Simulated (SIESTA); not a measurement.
# MnO in SIESTA: the effect of Hubbard term

Crystal: MnO.

```
CELL_PARAMETERS angstrom
0.00000 2.22200 2.22200
2.22200 0.00000 2.22200
2.22200 2.22200 0.00000
ATOMIC_POSITIONS crystal
Mn 0.00000 0.00000 0.00000
O 0.50000 0.50000 0.50000
```

Alike in all runs:

```yaml
Program: SIESTA 5.4.2
Task: single point
Functional: PBE
Potentials_or_basis: PseudoDojo 0.4 standard (PBE files)
Basis: DZP (energy shift 0.003 Ry; two zetas on semicore shells)
Grid_cutoff: 800 Ry
Energy_shift: 0.003 Ry
k_mesh: 7 × 7 × 7
Occupations: fermi-dirac, width 0.05 eV
Spin: collinear spin, ferromagnetic start
Starting_moments: "[4.0, 0.0] μB"
Hubbard_projector_method: 1
U_from_the_first_cycle: yes
```

```tsv
Hubbard term	gap on the mesh (eV)	pressure (GPa)
none	none	1.4
Mn d U = 2 eV	none	8.3
Mn d U = 4 eV	0.36	10.7
Mn d U = 6 eV	0.66	13.0
Mn d U = 8 eV	?	?
```

Task: What does the run with Hubbard term Mn d U = 8 eV give?

Result: gap on the mesh 0.90 eV; pressure 15.1 GPa.

Worked out: A parabola through the other rows of the pressure, of slope -1.02 GPa per eV there, extrapolates to 11.9 GPa, against the run's 15.1.

Caveats: short orbitals over semicore shells can move pressures by several GPa; the basis of atomic orbitals isn't converged, which shifts pressures, moduli and gaps; a cell with one magnetic atom can't hold antiferromagnetic order, which such compounds often take; an odd mesh through Γ misses points on the zone boundary, where band edges often lie (some runs); semilocal functionals often make such compounds metallic where correlation or magnetic order opens a gap, which also shifts bond lengths (some runs).

A gap of «none» marks a metal or a gap under the smearing width.

Wall times with 2 atoms in the input: PBE single point, 49 s; PBE+U single point (4 runs), 73 s to 1.8 min each. They ran on one thread of Arm Neoverse V2. Launch command of the longest: `siesta < MnO.fdf > MnO.out 2>&1`. This isn't a like-for-like benchmark. The hosts were shared, so the times are rough.
